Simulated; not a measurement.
A run of the program is set up as follows.

File input.yaml:

```yaml
crystal:
  lattice:
    - [2.0284, 1.171097286, 6.924]
    - [-2.0284, 1.171097286, 6.924]
    - [0.0, -2.342194572, 6.924]
  atoms:
    - { symbol: Yb, position: [0.5, 0.5, 0.5], spin: 2.5 }
    - { symbol: Se, position: [0.75762, 0.75762, 0.75762] }
    - { symbol: Se, position: [0.24238, 0.24238, 0.24238] }
    - { symbol: Na, position: [0.0, 0.0, 0.0] }
hamiltonian:
  xc: pbe
  pseudopotentials: { kind: paw }
magnetization:
  spin_polarized: true
kpoints:
  mp_grid: { grid: [8, 8, 8] }
scf:
  occupations: { method: fermi_dirac, width: 0.05 }
output:
  forces: true
  stress: true
  eigenvalues: true
  write_density: true
  write_potential: true
  elf: true
  volumetric_format: npy
```

Potentials or basis: built-in PAW.

The run is started by

```console
$ dft run input.yaml --threads 2 --pin off --max-ram 5120MiB --backend cpu --events-out ev --progress --plain --runs-dir out
```

(1) Predict the absolute moment.

(2) What does it give for the pressure?

Answers

(1) 0.59 μB per cell.

(2) 2.2 GPa.

Caveat: spin-orbit coupling is left out, which moves the levels of the heavy elements; without U or exact exchange the f levels are misplaced, which can close gaps and shift moments and volumes.

Cost: the PBE single point behind this (4 atoms in its input) took 26 s (wall time) on 2 threads of Arm Neoverse V2, with a peak memory of 0.67 GiB. The host was shared with other jobs. The program was a development build.
